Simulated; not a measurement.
A plane-wave DFT run (scalar-relativistic PAW potentials unless the input names others): input and command.

```yaml
crystal:
  lattice:
    - [4.9007002161, 0.0, 0.0]
    - [-2.450350108, 4.2441308835, 0.0]
    - [0.0, 0.0, 6.0314607987]
  atoms:
    - { symbol: Si, position: [0.5, 0.0, 0.0] }
    - { symbol: Si, position: [0.5, 0.5, 0.3333333333] }
    - { symbol: Si, position: [0.0, 0.5, 0.6666666667] }
    - { symbol: O, position: [0.4159266453, 0.2079633227, 0.1666666667] }
    - { symbol: O, position: [0.2079633227, 0.4159266453, 0.5] }
    - { symbol: O, position: [0.7920366773, 0.2079633227, 0.8333333333] }
    - { symbol: O, position: [0.5840733547, 0.7920366773, 0.1666666667] }
    - { symbol: O, position: [0.7920366773, 0.5840733547, 0.5] }
    - { symbol: O, position: [0.2079633227, 0.7920366773, 0.8333333333] }
basis:
  ecutwfc: 420
kpoints:
  mp_grid: { grid: [6, 6, 4] }
hamiltonian:
  xc: pbe
scf:
  occupations: { method: gaussian, width: 0.05 }
  max_iter: 80
output:
  forces: true
  eigenvalues: true
  stresss: true
```

```bash
dft run input.yaml --threads 2 --pin off --max-ram 5120MiB --backend cpu --events-out ev --progress --plain --runs-dir out
```

Q: Will this input run?

A: The program refuses it, because of a misspelt key (the key output.stress typed as stresss). With the key spelt rightly it is accepted.

Abridged log:
```
Error: YAML parse error: error: line 28 column 3: unknown field `stresss`, expected one of write_density, write_potential, write_potential_components, volumetric_format, write_bands, fatbands, populations, hubbard, elf, band_densities, bader, dos, optics, efg, charged_corrections, wannier, polarization, topological_invariants, transmission, current_voltage, crpa, pair_interaction, rpa_energy, embedding, core_levels, xc_energy_on_converged_density, boltztrap, local_orbitals, orbitals, eigenstates, states_by_energy, atomic_orbital_hamiltonian, active_space, given_orbital_levels, support_matrices ...
  --> <input>:28:3
   |
26 |   forces: true
27 |   eigenvalues: true
28 |   stresss: true
   |   ^ unknown field `stresss`, expected one of write_density, write_potential, write_potential_components, volumetric_format, write_bands, fatbands, populations, hubbard, elf, band_densities, bader, dos, optics, efg, charged_corrections, wannier, polarization, topological_invariants, transmission, current_voltage, crpa, pair_interaction, rpa_energy, embedding, core_levels, xc_energy_on_converged_density, boltztrap, local_orbitals, orbitals, eigenstates, states_by_energy, atomic_orbital_hamiltonian, active_space, given_orbital_levels, support_matrices, forces, stress, cutoff_correction, eige ...
```